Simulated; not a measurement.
**ZrO2 with carbon replacing Zr — gradients around a point defect**

Defect: carbon replacing Zr, neutral cell, 48 atoms; a supercell of ZrO2 (space group Pca2_1) built from an entry of the Crystallography Open Database (COD), with the ions relaxed around the defect (PBE).

```yaml
crystal:
  lattice:
    - [-5.26000, 5.06800, 5.07700]
    - [5.26000, -5.06800, 5.07700]
    - [5.26000, 5.06800, -5.07700]
  atoms:
    - { symbol: C, position: [0.84551, 0.80862, 0.92590] }
    - { symbol: Zr, position: [0.24890, 0.36338, 0.85091] }
    - { symbol: Zr, position: [0.23742, 0.85466, 0.34353] }
    - { symbol: Zr, position: [0.74539, 0.36132, 0.36232] }
    - { symbol: Zr, position: [0.26495, 0.14413, 0.14297] }
    - { symbol: Zr, position: [0.75745, 0.63728, 0.16106] }
    - { symbol: Zr, position: [0.75008, 0.13258, 0.65200] }
    - { symbol: Zr, position: [0.27609, 0.65544, 0.65711] }
    - { symbol: Zr, position: [0.50795, 0.61800, 0.37583] }
    - { symbol: Zr, position: [0.00002, 0.10819, 0.36947] }
    - { symbol: Zr, position: [0.01658, 0.59486, 0.86622] }
    - { symbol: Zr, position: [0.50880, 0.11149, 0.87093] }
    - { symbol: Zr, position: [0.48427, 0.38870, 0.61586] }
    - { symbol: Zr, position: [0.98473, 0.89633, 0.62756] }
    - { symbol: Zr, position: [0.98821, 0.39026, 0.13176] }
    - { symbol: Zr, position: [0.49369, 0.89442, 0.12658] }
    - { symbol: O, position: [0.89149, 0.76613, 0.80118] }
    - { symbol: O, position: [0.44200, 0.29726, 0.79975] }
    - { symbol: O, position: [0.39262, 0.75093, 0.26763] }
    - { symbol: O, position: [0.90417, 0.25204, 0.27574] }
    - { symbol: O, position: [0.21505, 0.36238, 0.20913] }
    - { symbol: O, position: [0.72656, 0.87397, 0.22314] }
    - { symbol: O, position: [0.73156, 0.38883, 0.70601] }
    - { symbol: O, position: [0.22230, 0.88244, 0.71186] }
    - { symbol: O, position: [0.48178, 0.51313, 0.10669] }
    - { symbol: O, position: [0.94815, 0.96987, 0.06399] }
    - { symbol: O, position: [0.98848, 0.52714, 0.60819] }
    - { symbol: O, position: [0.46913, 0.01749, 0.59472] }
    - { symbol: O, position: [0.70938, 0.67850, 0.91346] }
    - { symbol: O, position: [0.16215, 0.12938, 0.89357] }
    - { symbol: O, position: [0.16100, 0.63107, 0.39791] }
    - { symbol: O, position: [0.65892, 0.12644, 0.39810] }
    - { symbol: O, position: [0.22909, 0.38421, 0.61352] }
    - { symbol: O, position: [0.72171, 0.88142, 0.58523] }
    - { symbol: O, position: [0.73464, 0.38936, 0.13262] }
    - { symbol: O, position: [0.22215, 0.87826, 0.10075] }
    - { symbol: O, position: [0.51540, 0.36615, 0.37964] }
    - { symbol: O, position: [0.01531, 0.86544, 0.38534] }
    - { symbol: O, position: [0.02074, 0.36697, 0.88371] }
    - { symbol: O, position: [0.51186, 0.87809, 0.89203] }
    - { symbol: O, position: [0.25268, 0.13104, 0.38555] }
    - { symbol: O, position: [0.77089, 0.63354, 0.41083] }
    - { symbol: O, position: [0.75947, 0.15945, 0.89900] }
    - { symbol: O, position: [0.27716, 0.62850, 0.90225] }
    - { symbol: O, position: [0.46800, 0.60359, 0.58652] }
    - { symbol: O, position: [0.98841, 0.12297, 0.59954] }
    - { symbol: O, position: [0.97046, 0.61270, 0.09154] }
    - { symbol: O, position: [0.47924, 0.12365, 0.10088] }
```

Atom numbers follow the list; atoms alike are taken as one site, whose name carries the number of the first.

The defect sits at fractional position (0.8455, 0.8086, 0.9259).

All values are calculated (DFT, PBE, plane waves and PAW, scalar-relativistic, 420 eV cutoff, Γ-centred 3×3×3 k-points, Fermi–Dirac smearing 0.01 eV), not measured.

Conventions: |V_zz| ≥ |V_yy| ≥ |V_xx|, η = (V_xx − V_yy)/V_zz, C_Q = eQV_zz/h.

Moments used: Q(17O) = -25.58 mb; Q(91Zr) = -176.0 mb. A dash for C_Q marks nuclei without such a moment.

The last gradient column comes from a run on the pure host: its own cell of 12 atoms at the same lattice, PBE, 5×5×5 k-points, ions relaxed with PBE. Small differences can come from the two k-meshes. Its pressure is 6 GPa.

(1) List the sites by distance from the defect with their parameters.

Results:

(1) The run is not spin-polarised.

| site | atoms alike | distance (Å) | to the next image (Å) | V_zz (10²¹ V/m²) | η | C_Q (MHz) | V_zz (η) in the pure host |
| --- | --- | --- | --- | --- | --- | --- | --- |
| C | 1 | 0.00 | 8.90 | 2.18 | 0.16 | – | Zr 4.42 (0.82) |
| O26 | 1 | 1.28 | 7.70 | 11.83 | 0.62 | -7.32 | -2.53 (0.65) |
| O29 | 1 | 1.29 | 8.15 | 12.76 | 0.69 | -7.89 | -2.53 (0.65) |
| O17 | 1 | 1.31 | 7.78 | 12.83 | 0.93 | -7.94 | -2.53 (0.65) |
| O47 | 1 | 2.86 | 6.44 | 2.12 | 0.18 | -1.31 | 2.09 (0.23) |
| Zr11 | 1 | 2.86 | 6.72 | 6.36 | 0.39 | -27.1 | 4.42 (0.82) |
| O36 | 1 | 2.89 | 6.44 | 2.06 | 0.37 | -1.27 | 2.09 (0.23) |
| O45 | 1 | 3.00 | 6.33 | -3.45 | 0.47 | 2.13 | 2.09 (0.23) |
| Zr6 | 1 | 3.09 | 6.20 | 11.75 | 0.45 | -50.0 | 4.42 (0.82) |
| Zr13 | 1 | 3.33 | 5.71 | 12.44 | 0.39 | -53.0 | 4.42 (0.82) |
| Zr2 | 1 | 5.06 | 5.38 | -4.04 | 0.21 | 17.2 | 4.42 (0.82) |
| O32 | 1 | 5.42 | 5.66 | -2.48 | 0.57 | 1.54 | -2.53 (0.65) |

The nearest sites are listed, then the nearest (where missing) and the farthest of each element, and those where the tensor moves most: 12 of 48 sites, with |V_zz| up to 14.88 on the others.

Against the pure host, among the host's own atoms, the gradient tensor moves most on Zr6 at 3.09 Å, by 14.04 along its most changed direction (V_zz from 4.42 to 11.75, now along another axis); on O32, the farthest listed (5.42 Å), it moves by 0.62. On O26, O29, O17, Zr11, O45, Zr6, Zr13 and Zr2 the largest value lies along another axis than in the host, so the two V_zz can't be compared directly.

The impurity has 3 O at 1.28–1.31 Å. It stands 1.2 Å off the host's site.

The defect repeats with the cell of 48 atoms, so it feels its images. Zr2 and O32 lie about as near to a second image as to the first, so V_zz and η there (zeros too) aren't those beside a lone defect. Without spin–orbit coupling (the program notes it for Zr) the gradients can shift by some per cent, and by up to a factor of two, as the program warns. The cell keeps the host's lattice, and with the defect in it the PBE pressure is 6 GPa. Where η is near 1 the sign of V_zz means little.

The relaxation (14 steps) took 16 min of wall time (62 min of CPU time) and 3.9 GiB at its peak, on 4 threads of Arm Neoverse V2 (aarch64; 32 cores open to the job, memory cap 8.0 GiB, no GPU), a shared host with a load of 0.3 a core.
